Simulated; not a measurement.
**What a change of settings does to a run on ZrPt**

Structure from Materials Project entry mp-11554 (possibly hypothetical), not relaxed further.

First run: DFT, LDA, all-electron LAPW, scalar-relativistic.

Command: `dft run input.yaml --threads 1 --pin off --max-ram 2048MiB --backend cpu --events-out ev --progress --plain --runs-dir out` The run took about 31 s on 1 thread of a shared machine.

```yaml
crystal:
  lattice:
    - [3.360111, 0.0, 0.0]
    - [0.0, 3.360111, 0.0]
    - [0.0, 0.0, 3.360111]
  atoms:
    - { symbol: Zr, position: [0.5, 0.5, 0.5] }
    - { symbol: Pt, position: [0.0, 0.0, 0.0] }
kpoints:
  mp_grid: { grid: [10, 10, 10] }
  band_path:
    path:
      - [0.0, 0.0, 0.0]
      - [0.0, 0.5, 0.0]
      - [0.5, 0.5, 0.0]
      - [0.0, 0.0, 0.0]
      - [0.5, 0.5, 0.5]
      - [0.0, 0.5, 0.0]
      - [0.5, 0.5, 0.5]
      - [0.5, 0.5, 0.0]
    npoints: 5
scf:
  occupations: { method: fermi_dirac, width: 0.05 }
hamiltonian:
  xc: lda
  pseudopotentials: { kind: all_electron, lapw: { basis_error: 0.001 } }
output:
  forces: true
  stress: true
  eigenvalues: true
```

Result: converged; pressure -10.57 GPa; no gap on the k mesh; 11 SCF iterations.

No spin–orbit coupling, which matters for the heavy atoms here.

The input is then changed:

```diff
@@ -21,5 +21,7 @@
     npoints: 5
 scf:
-  occupations: { method: fermi_dirac, width: 0.05 }
+  occupations: { method: methfessel_paxton, width: 0.3 }
+  convergence: { dr2_threshold: 1.0e-06 }
+  mixing: { algorithm: msr1, beta: 0.1, ndim: 2 }
 hamiltonian:
   xc: lda
```

Problem. What does the second run give?

Solution. It converged; energy at zero smearing +0.2 meV/atom from the first run; pressure -10.61 GPa; no gap on the k mesh; 19 SCF iterations.
